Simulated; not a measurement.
Crystal: CuO.

```
Cu O
1.0
     1.99097   -2.15355    0.00000
     1.99097    2.15355    0.00000
     0.00000    0.00000    5.15593
Cu O
2 2
Cartesian
  0.9955 -1.0768 0.0000
  0.9955 1.0768 2.5780
  1.9910 0.0000 1.2890
  1.9910 0.0000 3.8669
```

Measurements of this composition are mostly on another form, of space group No. 15.

```yaml
Program: an electronic-structure code
Task: relaxation of cell and atoms
Functional: r2SCAN
Potentials_or_basis: built-in PAW
Cutoff: "500 eV (not typed: the program's choice for these potentials)"
k_mesh: 9 × 9 × 5
Occupations: fermi-dirac, width 0.05 eV
Spin: no spin polarisation
```

At the start: volume 11.05 Å³/atom.

Task: Where does the relaxation end?

Result: It ends after 7 steps and the volume is 10.73 Å³/atom (-2.9 %); space group P4_2/mmc (No. 131, to 0.05 Å).

The path:
```
step  energy change (eV)  largest force (eV/Å)  volume (Å³)
   1              0.0000                0.0000        44.21
   2             -0.0169                0.0000        43.52
   3             -0.0241                0.0000        42.80
   4             -0.0263                0.0000        42.93
   5             -0.0264                0.0000        42.93
   6             -0.0264                0.0000        42.93
   7             -0.0255                0.0000        42.93
```

Final structure:
```cif
data_structure
_symmetry_space_group_name_H-M 'P 1'
_symmetry_Int_Tables_number 1
_cell_length_a 2.8948
_cell_length_b 2.8948
_cell_length_c 5.1232
_cell_angle_alpha 90.000
_cell_angle_beta 90.000
_cell_angle_gamma 90.182
_cell_volume 42.93
loop_
_atom_site_label
_atom_site_type_symbol
_atom_site_fract_x
_atom_site_fract_y
_atom_site_fract_z
_atom_site_occupancy
Cu1 Cu 0.50000 0.00000 0.00000 1
Cu2 Cu 0.00000 0.50000 0.50000 1
O1 O 0.50000 0.50000 0.25000 1
O2 O 0.50000 0.50000 0.75000 1
```

Caveat: the plane-wave basis is chosen anew once the cell has moved, so the energies of steps on either side of that aren't comparable; the run has no spin polarisation; the PAW data sets come from PBE, with cores solved anew for the run's functional, which leaves a small shift of forces and pressure.

Time and hardware: the r2SCAN cell relaxation behind this (4 atoms in its input) took 2 min (wall time) on 2 threads of Intel Xeon at 2.5 GHz (Skylake/Cascade Lake), with a peak memory of 0.53 GiB. Command: `dft run input.yaml --threads 2 --pin off --max-ram 5632MiB --backend cpu --events-out ev --progress --plain --runs-dir out`. The host was shared, and the program was a development build.
